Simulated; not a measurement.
**Response of InSb to small distortions**

```
In Sb
1.0
     0.00000    3.23910    3.23910
     3.23910    0.00000    3.23910
     3.23910    3.23910    0.00000
In Sb
1 1
Direct
  0.00000 0.00000 0.00000
  0.75000 0.75000 0.75000
```

Atoms are numbered in the order listed.

The cell is COD entry 9008853, as deposited and not checked against the literature; nothing was relaxed.

Spin–orbit coupling is left out, though it moves levels of the heavy atoms by tenths of an eV or more.

All numbers below come from DFT, PBEsol, all-electron LAPW, scalar-relativistic.

Numerical set-up: a Γ-centred 9×9×9 k mesh, Fermi–Dirac smearing of 0.05 eV, basis error target 0.25 meV/atom, no spin polarisation.

The unchanged cell is at 0.86 GPa.

In a metal, stresses and small energies carry noise from the k mesh.

x, y and z are the Cartesian axes of the cell as listed; fractional coordinates follow a strain, and an engineering shear is twice the off-diagonal strain component.

With equal xy, yz and zx engineering shear strains of -2 %: energy change +7 meV/atom; stress change (xx, yy, zz, yz, xz, xy) 0.09, 0.09, 0.09, 1.03, 1.03, 1.03 GPa, compression positive; change of the force on Sb2 (-0.176, -0.176, -0.176) eV/Å.

Task: With this change (equal xy, yz and zx engineering shear strains of -1 %), what becomes of the energy and stress and forces?

Result: Energy change +2 meV/atom; stress change (xx, yy, zz, yz, xz, xy) 0.02, 0.02, 0.02, 0.50, 0.50, 0.50 GPa, compression positive; change of the force on Sb2 (-0.083, -0.083, -0.083) eV/Å.

Task: With this change (equal xy, yz and zx engineering shear strains of +1 %), what becomes of the energy and stress and forces?

Result: Energy change +2 meV/atom; stress change (xx, yy, zz, yz, xz, xy) 0.02, 0.02, 0.02, -0.47, -0.47, -0.47 GPa, compression positive; change of the force on Sb2 (0.075, 0.075, 0.075) eV/Å.

With equal xy, yz and zx engineering shear strains of +2 %: energy change +6 meV/atom; stress change (xx, yy, zz, yz, xz, xy) 0.09, 0.09, 0.09, -0.93, -0.93, -0.93 GPa, compression positive; change of the force on Sb2 (0.142, 0.142, 0.142) eV/Å.

Timing: 5 timed runs behind this (inputs of 2 atoms) needed 43 to 81 s of wall time each (median 78 s), on one thread of Arm Neoverse V2 or Intel Xeon Platinum 8488C (Sapphire Rapids). Launch command: `dft run input.yaml --threads 1 --pin off --max-ram 3072MiB --backend cpu --events-out ev --progress --plain --runs-dir out`. The hosts were shared, so the times are rough. The program was a development build.
